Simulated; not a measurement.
Set up this calculation, as the native input.

```
Task                : single point
Functional          : PBE
Potentials or basis : built-in PAW
Cutoff              : 800 eV
Density cutoff      : 3200 eV
k mesh              : 7 × 7 × 7
Occupations         : fermi-dirac, width 0.05 eV
Spin                : no spin polarisation
```

TlBiSe2:

```
Bi Tl Se
1.0
     2.14116    1.23620    7.58498
    -2.14116    1.23620    7.58498
     0.00000   -2.47240    7.58498
Bi Tl Se
1 1 2
Direct
  0.00000 0.00000 0.00000
  0.50000 0.50000 0.50000
  0.26120 0.26120 0.26120
  0.73880 0.73880 0.73880
```

The cell comes from a database or a generator and needn't be the stable form of this composition.

One way to write it, as run:

input.yaml

```yaml
crystal:
  lattice:
    - [2.1411642013, 1.236201728, 7.58498069]
    - [-2.1411642013, 1.236201728, 7.58498069]
    - [0.0, -2.472403456, 7.58498069]
  atoms:
    - { symbol: Bi, position: [0.0, 0.0, 0.0] }
    - { symbol: Tl, position: [0.5, 0.5, 0.5] }
    - { symbol: Se, position: [0.26119637, 0.26119637, 0.26119637] }
    - { symbol: Se, position: [0.73880363, 0.73880363, 0.73880363] }
hamiltonian:
  xc: pbe
  pseudopotentials: { kind: paw }
kpoints:
  mp_grid: { grid: [7, 7, 7] }
scf:
  occupations: { method: fermi_dirac, width: 0.05 }
basis:
  ecutwfc: "800 eV"
output:
  forces: true
  stress: true
  eigenvalues: true
  write_density: true
  write_potential: true
  elf: true
  volumetric_format: npy
```

Potentials or basis: built-in PAW.

Command:

```sh
$ dft run input.yaml --threads 2 --pin off --max-ram 5120MiB --backend cpu --events-out ev --progress --plain --runs-dir out
```

Results of the run:

- Pressure: 1.0 GPa
- Largest force: 0.098 eV/Å
- Band gap on the k mesh: 0.20 eV, direct

Caveat: odd divisions of the mesh miss points on the zone boundary, where band edges often lie, so the gap on the mesh can be too wide; spin-orbit coupling is left out, which as a rule narrows the gap of such compounds by several tenths of an eV.

Wall time 14 s on 2 threads of Arm Neoverse V2, on a shared host, peak memory 0.75 GiB.
